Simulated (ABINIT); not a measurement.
CaS (Oldhamite):

```
Ca S
1.0
     0.00000    2.84300    2.84300
     2.84300    0.00000    2.84300
     2.84300    2.84300    0.00000
Ca S
1 1
Direct
  0.00000 0.00000 0.00000
  0.50000 0.50000 0.50000
```

Base run:

* Program: ABINIT 10.8.3 (patched build)
* Functional: PBEsol
* Potentials or basis: PseudoDojo NC SR PBEsol v0.4 stringent
* Cutoff: 762 eV
* k mesh: 6 × 6 × 6
* Occupations: fermi-dirac, width 0.05 eV
* Spin: no spin polarisation

Its results: band gap on the k mesh 2.23 eV, indirect (least direct gap 3.05 eV); pressure -2.0 GPa.

Question: The run is repeated on the same cell with these changes: functional from PBEsol to PBE; potentials or basis from PseudoDojo NC SR PBEsol v0.4 stringent to SPMS NC PBE v1.0; cutoff from 762 eV to 490 eV. What comes out?

Answer: Band gap on the k mesh 2.34 eV, indirect (least direct gap 3.15 eV); pressure 0.6 GPa.

Caveats: the cutoff is short for stress, so the pressure is rough (some runs).

A k mesh can miss the band edges.

Wall times with 2 atoms in the input: PBE single point, 6.3 s; PBEsol single point, 16 s. They ran on one thread of Arm Neoverse V1. Launch command: `abinit run.abi > log 2>&1`. Each time covers all that its run computed. The hosts were shared, so the times are rough.
